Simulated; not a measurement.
The system is GdBi.

```xyz
2
Lattice="0.0000 3.1941 3.1941 3.1941 0.0000 3.1941 3.1941 3.1941 0.0000" Properties=species:S:1:pos:R:3 pbc="T T T"
Bi    3.1941    3.1941    3.1941
Gd    0.0000    0.0000    0.0000
```

The cell is a database's computed one.

Base run:

* Program: an electronic-structure code
* Functional: PBEsol
* Potentials or basis: all-electron LAPW, scalar-relativistic
* Cutoff: 200 eV (chosen from the basis error)
* Basis error allowed: 0.001 eV/atom
* k mesh: 7 × 7 × 7
* Occupations: fermi-dirac, width 0.05 eV
* Spin: collinear spin, ferromagnetic start
* Starting moments: [0.0, 7.0] μB

Its results: pressure -2.2 GPa; net moment 6.98 μB per cell; site moments Bi -0.05; Gd +6.98 μB.

Question: The run is repeated on the same cell with these changes: functional from PBEsol to LDA. What comes out?

Answer: Pressure -3.8 GPa; net moment 6.97 μB per cell; site moments Bi -0.03; Gd +6.95 μB.

LDA binds more tightly than PBEsol, so the same cell stands under less pressure.

Caveats: an open f shell can end in a state above the lowest.

Wall time of the runs with 2 atoms in the input: LDA band structure, 24 s; PBEsol band structure, 25 s. They ran on 2 threads of Arm Neoverse V2. This isn't a like-for-like benchmark. The hosts were shared, so the times are rough. The program was a development build.
